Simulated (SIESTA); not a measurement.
Crystal: HgS.

```xyz
6
Lattice="4.1450 0.0000 0.0000 -2.0725 3.5897 0.0000 0.0000 0.0000 9.4960" Properties=species:S:1:pos:R:3 pbc="T T T"
Hg    0.5807    1.0058    0.0000
Hg   -1.4918    2.5838    3.1653
Hg    2.9836    0.0000    6.3307
S     1.0593    1.8347    4.7480
S    -1.0132    1.7550    7.9133
S     2.0265    0.0000    1.5827
```

Measurements of this composition are mostly on another form, of space group No. 152.

Base run:

| Property | Result |
| --- | --- |
| Program | SIESTA 5.4.2 |
| Functional | vdW-DF-cx |
| Potentials or basis | PseudoDojo 0.4 standard (PBE files) |
| Basis | DZP (energy shift 0.003 Ry; two zetas on semicore shells) |
| Grid cutoff | 800 Ry |
| Energy shift | 0.003 Ry |
| k mesh | 8 × 8 × 3 |
| Occupations | fermi-dirac, width 0.05 eV |
| Spin | no spin polarisation |

Its results: band gap on the k mesh 1.41 eV, indirect (least direct gap 1.42 eV); pressure 1.6 GPa; largest force 0.926 eV/Å.

The run is repeated on the same cell with these changes: functional from vdW-DF-cx to BLYP. What comes out?

Band gap on the k mesh 1.44 eV, indirect (least direct gap 1.45 eV); pressure 9.1 GPa; largest force 1.172 eV/Å.

Caveats: short orbitals over semicore shells can move pressures by several GPa; the valence orbitals were made in a potential fitted to the semicore shell under them, which widens gaps by tenths of an eV or more; the potentials were made for another functional, which shifts forces and pressure; spin-orbit coupling is left out, which moves the levels of the heavy elements; the basis of atomic orbitals isn't converged, which shifts pressures, moduli and gaps.

Wall-clock times with 6 atoms in the input: BLYP band structure, 2 min; vdW-DF-cx band structure, 6.3 min. They ran on one thread of Intel Xeon at 2.5 GHz (Skylake/Cascade Lake). Launch command of the longer: `siesta HgS.fdf > HgS.out 2>&1`. This isn't a like-for-like benchmark. The hosts were shared with other jobs.
